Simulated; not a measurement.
CrWN2:

```xyz
4
Lattice="1.4285 0.8247 5.3295 -1.4285 0.8247 5.3295 0.0000 -1.6494 5.3295" Properties=species:S:1:pos:R:3 pbc="T T T"
W     0.0000    0.0000    0.0258
Cr    0.0000    0.0000    2.6846
N     0.0000    0.0000   12.0336
N     0.0000    0.0000    9.3222
```

The cell comes from a database or a generator and needn't be the stable form of this composition.

Base run:

```yaml
Program: an electronic-structure code
Functional: PBEsol
Potentials_or_basis: built-in PAW
Cutoff: "420 eV (not typed: the program's choice for these potentials)"
k_mesh: 11 × 11 × 11
Occupations: fermi-dirac, width 0.05 eV
Spin: collinear spin, ferromagnetic start
Starting_moments: "[0.0, 3.0, 0.0, 0.0] μB"
```

Its results: band gap on the k mesh none (metal or under the smearing width); pressure -9.2 GPa; largest force 0.296 eV/Å.

Problem. After a change of settings the same cell gave: band gap on the k mesh none (metal or under the smearing width); pressure -13.3 GPa; largest force 0.160 eV/Å. Which change was it?
A. spin from collinear spin, ferromagnetic start to collinear spin, random start; moments at the start from [0.0, 3.0, 0.0, 0.0] to [0.0, -1.42, 0.0, 0.0]
B. moments at the start from [0.0, 3.0, 0.0, 0.0] to [0.0, 4.5, 0.0, 0.0]
C. spin from collinear spin, ferromagnetic start to no spin polarisation

Solution. C.

Caveats: the PAW data sets come from PBE, with cores solved anew for the run's functional, which leaves a small shift of forces and pressure; a cell with one magnetic atom can't hold antiferromagnetic order, which such compounds often take (some runs).

Timing: 4 timed runs behind this (PBEsol single point; inputs of 4 atoms) needed 4.9 to 24 s of wall time each, on 2 threads of Intel Xeon Platinum 8375C (Ice Lake). Launch command: `dft run input.yaml --threads 2 --pin off --max-ram 5632MiB --backend cpu --events-out ev --progress --plain --runs-dir out`. The hosts were shared, and the program was a development build.
